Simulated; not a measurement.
## Relaxed lattice of Ti5Al2C3 against the functional

Method: plane-wave DFT with PAW (420 eV, 500 eV for r²SCAN). Each run relaxes cell and atoms to zero pressure from this start:

```
Ti Al C
1.0
     1.53657    0.88714   16.20627
    -1.53657    0.88714   16.20627
     0.00000   -1.77428   16.20627
Ti Al C
5 2 3
Direct
  0.50000 0.50000 0.50000
  0.78481 0.78481 0.78481
  0.69015 0.69015 0.69015
  0.30985 0.30985 0.30985
  0.21519 0.21519 0.21519
  0.59610 0.59610 0.59610
  0.40390 0.40390 0.40390
  0.86002 0.86002 0.86002
  0.13998 0.13998 0.13998
  0.00000 0.00000 0.00000
```

| Item | Value |
| --- | --- |
| Γ-centred k-mesh | 12×12×12 |
| occupation rule | Gaussian smearing, 0.1 eV |
| spin treatment | unpolarised |

Lengths are those of the conventional cell, space group R-3m.

Order by relaxed volume, smallest first.
A. LDA
B. PBEsol
C. PBE

A (12.60 Å³/atom), B (12.91 Å³/atom), C (13.26 Å³/atom).

| functional | a (Å) | c (Å) | volume (Å³/atom) | gap on mesh (eV) |
| --- | --- | --- | --- | --- |
| LDA | 3.023 | 47.776 | 12.60 | metal |
| PBEsol | 3.046 | 48.217 | 12.91 | metal |
| PBE | 3.074 | 48.613 | 13.26 | metal |

1 further run of this set didn't finish or converge.

Cost: 3 runs of about 58 core-minutes in all, on Intel Xeon Processor @ 2.50GHz (Skylake/Cascade Lake) (shared hosts).